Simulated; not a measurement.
**How far is PAW off for SrGa4?**

```
Sr Ga
1.0
    -2.22370    2.22370    5.36500
     2.22370   -2.22370    5.36500
     2.22370    2.22370   -5.36500
Sr Ga
1 4
Direct
  0.00000 0.00000 0.00000
  0.75000 0.25000 0.50000
  0.25000 0.75000 0.50000
  0.38299 0.38299 0.00000
  0.61701 0.61701 0.00000
```

Atoms are numbered in the order listed.

The cell is a measured one (Crystallography Open Database entry 2206349); the temperature and pressure of the measurement aren't taken into account, and nothing was relaxed.

Levels of theory: DFT, PBE, PAW with the program's default frozen-core files, scalar-relativistic; DFT, PBE, all-electron PAW with datasets made for the crystal, scalar-relativistic; DFT, PBE, all-electron LAPW, scalar-relativistic.

For PAW: a Γ-centred 7×7×9 k mesh, Fermi–Dirac smearing of 0.08 eV, cutoff 420 eV, no spin polarisation; this mesh doesn't keep the crystal's whole symmetry, which leaves small spurious terms. The crystal-made all-electron datasets (AE datasets) take a cutoff of 280 eV at this cell. LAPW targets a basis error of 0.5 meV/atom. The runs share mesh, smearing and spin set-up. Plane-wave (PAW) pressures include the program's estimate of the Pulay term.

Stress and pressure are positive in compression.

No spin–orbit coupling: at heavy atoms the gradients can be off by tens of per cent for that reason.

In a metal, gradients converge slowly with the k mesh: the values move by tens of per cent from one mesh to another, at times in sign, so only the comparison on one mesh counts.

Levels count from the Fermi level.

```json
{"quantity": "pressure (GPa)", "PAW": "1.44", "AE datasets": "1.45", "LAPW": "1.45"}
{"quantity": "stress xx (GPa)", "PAW": "1.54", "AE datasets": "1.55", "LAPW": "1.55"}
{"quantity": "stress zz (GPa)", "PAW": "1.25", "AE datasets": "1.26", "LAPW": "1.26"}
{"quantity": "force on Ga4, z (eV/Å)", "PAW": "-0.059", "AE datasets": "-0.058", "LAPW": "-0.058"}
{"quantity": "highest filled level at X (eV)", "PAW": "-1.847", "AE datasets": "-1.848", "LAPW": "-1.848"}
{"quantity": "lowest empty level at X (eV)", "PAW": "1.047", "AE datasets": "1.047", "LAPW": "1.047"}
{"quantity": "highest filled level at S0 (eV)", "PAW": "-0.325", "AE datasets": "-0.324", "LAPW": "-0.324"}
{"quantity": "lowest empty level at S0 (eV)", "PAW": "0.302", "AE datasets": "0.301", "LAPW": "0.301"}
{"quantity": "highest filled level at P (eV)", "PAW": "-2.171", "AE datasets": "-2.172", "LAPW": "-2.172"}
{"quantity": "lowest empty level at P (eV)", "PAW": "0.115", "AE datasets": "0.115", "LAPW": "0.115"}
{"quantity": "field gradient Vzz at Sr1 (10²¹ V/m²)", "PAW": "1.52", "AE datasets": "1.49", "LAPW": "–"}
{"quantity": "field gradient Vzz at Ga2 (10²¹ V/m²)", "PAW": "-5.34", "AE datasets": "-5.33", "LAPW": "–"}
{"quantity": "field gradient Vzz at Ga4 (10²¹ V/m²)", "PAW": "-1.99", "AE datasets": "-2.01", "LAPW": "–"}
```

PAW's pressure differs from the LAPW value by about 0.01 GPa or less. Datasets made for the crystal and LAPW share parts of one code, so their agreement isn't an independent check.

Run times: 3 timed runs behind this (inputs of 5 atoms) took 53 s to 2.9 min of wall time each, on 2 threads (processor not recorded). The program was a development build.
